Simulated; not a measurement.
## SiS2: band structure with LDA

SiS2:

```
CELL_PARAMETERS angstrom
-2.78200 4.77250 2.77600
2.78200 -4.77250 2.77600
2.78200 4.77250 -2.77600
ATOMIC_POSITIONS crystal
S 0.38180 0.70880 0.09060
S 0.61820 0.29120 0.90940
S 0.88180 0.79120 0.67300
S 0.11820 0.20880 0.32700
Si 0.25000 0.25000 0.00000
Si 0.75000 0.75000 0.00000
```

```yaml
Program: an electronic-structure code
Task: band structure
Functional: LDA
Potentials_or_basis: all-electron LAPW, scalar-relativistic
Cutoff: 252 eV (chosen from the basis error)
Basis_error_allowed: 0.002 eV/atom
k_mesh: 7 × 7 × 7
Occupations: fermi-dirac, width 0.05 eV
Spin: no spin polarisation
```

* Pressure: -0.9 GPa
* Largest force: 0.020 eV/Å
* Band gap on the k mesh: 2.58 eV, indirect (least direct gap 2.96 eV)
* Band gap along the path: 2.85 eV, indirect (least direct gap 2.89 eV)

Forces on the atoms (eV/Å):
```
S    0.000 -0.020  0.000
S    0.000  0.020  0.000
S    0.000 -0.020  0.000
S    0.000  0.020  0.000
Si   0.000  0.000  0.000
Si   0.000  0.000  0.000
```

Stress tensor (GPa, compression positive):
```
-0.55  0.00  0.00
 0.00 -0.72  0.00
 0.00  0.00 -1.42
```

Levels at the corners of the path, in eV from the valence-band top:
```tsv
point	band 37	band 38	band 39	band 40	band 41	band 42	band 43	band 44
Γ	-1.41	-0.52	-0.44	-0.31	3.58	3.93	4.07	5.69
X	-1.39	-0.76	-0.74	-0.56	2.98	3.76	4.38	4.84
L	-1.13	-0.99	-0.56	-0.17	3.42	3.54	4.77	4.83
T	-0.75	-0.75	-0.35	-0.35	3.41	3.41	4.69	4.69
W	-0.67	-0.67	-0.53	-0.53	3.53	3.53	4.52	4.52
R	-1.00	-1.00	-0.49	-0.49	3.53	3.53	5.03	5.03
X1	-1.39	-0.76	-0.74	-0.56	2.98	3.76	4.38	4.84
Z	-1.83	-1.75	-1.21	0.00	2.89	4.00	4.24	5.11
```

Run time: 91 s on 4 threads of Intel(R) Xeon(R) Processor @ 2.50GHz (Skylake/Cascade Lake) (shared host), peak memory 0.79 GiB.
